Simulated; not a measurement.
TaSe2, 3 atoms in the cell. Symmetry: R3m, No. 160, trigonal system. Conventional cell: a = 3.472 Å, b = 3.472 Å, c = 20.218 Å, α = 90.00°, β = 90.00°, γ = 120.00°. Around Ta (site symmetry 3m) lie 6 Se at 2.60 to 2.61 Å. Around Se (site symmetry 3m) lie 3 Ta at 2.61 Å. Se (site symmetry 3m) is surrounded by 3 Ta at 2.60 Å. Measurements of this composition are mostly on another form, of space group No. 194.

| Property | Result |
| --- | --- |
| Program | unnamed code |
| Task | single point |
| Functional | r2SCAN50 |
| Potentials or basis | built-in PAW |
| Cutoff | 500 eV (not typed: the program's choice for these potentials) |
| k mesh | 5 × 5 × 5 |
| Occupations | fermi-dirac, width 0.05 eV |
| Spin | no spin polarisation |

Potentials or basis: built-in PAW.

The run is started by

```bash
$ dft run input.yaml --threads 2 --pin off --max-ram 5632MiB --backend cpu --events-out ev --progress --plain --runs-dir out
```

Hardware: 2 threads of Intel(R) Xeon(R) Platinum 8259CL CPU @ 2.50GHz (Skylake/Cascade Lake), with other jobs on the host.

Task: How long does it take, and how much memory?

Result: Run time: 3.3 min on 2 threads of Intel(R) Xeon(R) Platinum 8259CL CPU @ 2.50GHz (Skylake/Cascade Lake) (shared host), peak memory 2.5 GiB. Counts: scf iterations 45, plane waves 1777, k points 19, bands 27.
